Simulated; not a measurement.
CaF2 (Fluorite):

```xyz
3
Lattice="0.0000 2.7310 2.7310 2.7310 0.0000 2.7310 2.7310 2.7310 0.0000" Properties=species:S:1:pos:R:3 pbc="T T T"
Ca    0.0000    0.0000    0.0000
F     4.0965    4.0965    4.0965
F     1.3655    1.3655    1.3655
```

- Program: an electronic-structure code
- Task: single point
- Functional: PBE
- Potentials or basis: built-in PAW
- Cutoff: 420 eV (not typed: the program's choice for these potentials)
- k mesh: 8 × 8 × 8
- Occupations: fermi-dirac, width 0.05 eV
- Spin: no spin polarisation

On this cell: pressure 2.2 GPa; largest force zero by symmetry; band gap on the k mesh 7.30 eV, indirect (least direct gap 7.56 eV).

The same run follows on a disturbed copy (atoms moved at random, drawn with an rms of 0.05 Å):

```
Ca F
1.0
     0.00000    2.73100    2.73100
     2.73100    0.00000    2.73100
     2.73100    2.73100    0.00000
Ca F
1 2
Direct
  0.01836 0.99261 0.98939
  0.74299 0.75433 0.75807
  0.25247 0.23975 0.24184
```

Q: What does the disturbed cell give?

A: The energy moves by +7.9 meV/atom; pressure 2.5 GPa; largest force 0.404 eV/Å; band gap on the k mesh 7.27 eV, indirect (least direct gap 7.53 eV).

Forces on the atoms (eV/Å):
```
Ca   0.168 -0.153 -0.211
F   -0.398  0.025  0.064
F    0.230  0.127  0.148
```

Stress tensor (GPa, compression positive):
```
2.64 0.05 0.05
0.05 2.47 0.94
0.05 0.94 2.44
```

A k mesh can miss the band edges.

Cost: of two timed runs behind this (PBE single point; inputs of 3 atoms), the shorter took 1.1 s of wall time and the longer 10 s, on one thread of Intel Xeon at 2.3 GHz. Launch command: `dft run input.yaml --threads 1 --pin off --max-ram 3584MiB --backend cpu --events-out ev --progress --plain --runs-dir out`. The hosts were shared, so the times are rough. The program was a development build.
